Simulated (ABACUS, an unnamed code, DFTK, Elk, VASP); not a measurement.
**NaI: energy against volume and a worked fit**

```cif
data_structure
_symmetry_space_group_name_H-M 'Fm-3m'
_symmetry_Int_Tables_number 225
_cell_length_a 6.4728
_cell_length_b 6.4728
_cell_length_c 6.4728
_cell_angle_alpha 90.000
_cell_angle_beta 90.000
_cell_angle_gamma 90.000
_cell_volume 271.19
loop_
_atom_site_label
_atom_site_type_symbol
_atom_site_symmetry_multiplicity
_atom_site_Wyckoff_symbol
_atom_site_fract_x
_atom_site_fract_y
_atom_site_fract_z
_atom_site_occupancy
I1 I 4 b 0.50000 0.00000 0.00000 1
Na1 Na 4 a 0.00000 0.00000 0.00000 1
```

The cell was scaled at fixed shape and fractions and run with VASP, PBE PAW files I, Na_pv, 520 eV; PBE, k mesh 7 × 7 × 7 on the cell of 2 atoms, fermi-dirac occupations of 0.05 eV, no spin polarisation, no spin-orbit coupling. Energies are those that the program minimises, any entropy of the smearing included.

```csv
V (Å³/atom),energy over the lowest row (meV/atom)
31.8650,14.062
32.5430,?
33.2210,3.768
33.8990,1.153
34.5770,0.000
35.2549,0.138
35.9329,1.443
```

Q: Fit the third-order Birch-Murnaghan form, give V0, B0 and B′, and predict the energy left open.

A: With y = (V0/V)^(2/3), E = E0 + (9 V0 B0/16) [(y - 1)³ B′ + (y - 1)² (6 - 4y)]. Least squares through the rows shown give V0 = 34.8352 Å³/atom, E0 = -0.094 meV, B0 = 15.11 GPa (1 eV/Å³ = 160.218 GPa) and B′ = 4.73, with a largest miss of 0.003 meV. At V = 32.5430 the form with these constants gives 8.006 meV; the run gave 8.005 meV an atom. Other set-ups at this level, from all their volumes (Å³/atom, GPa): ABACUS, PseudoDojo NC SR 0.4.1 PBE standard, plane waves: V0 34.805, B0 15.09; the unnamed code, unnamed-code PAW (earlier soft set): V0 34.794, B0 15.15; DFTK, PseudoDojo SR PBE 0.4.1 standard (PBE): V0 34.786, B0 15.25; Elk, all-electron APW+lo, large basis: V0 34.822, B0 15.14.

Run times:

|  | VASP | ABACUS | unnamed code | DFTK | Elk |
| --- | --- | --- | --- | --- | --- |
| wall time | — | — | 8.9 s | — | — |
| run on | — | — | 1 thread | — | — |
| processor | — | — | Intel Xeon at 2.3 GHz | — | — |
| launch command | `mpirun -np 1 vasp_std > vasp.out` | `OMP_NUM_THREADS=1 mpirun -np 4 abacus > log` | not recorded | `julia --threads=1 run.jl` | `OMP_NUM_THREADS=4 elk` |

Timed once on a host shared with other jobs, which can slow it. Covers the whole scan over volumes. The unnamed code was a development build.
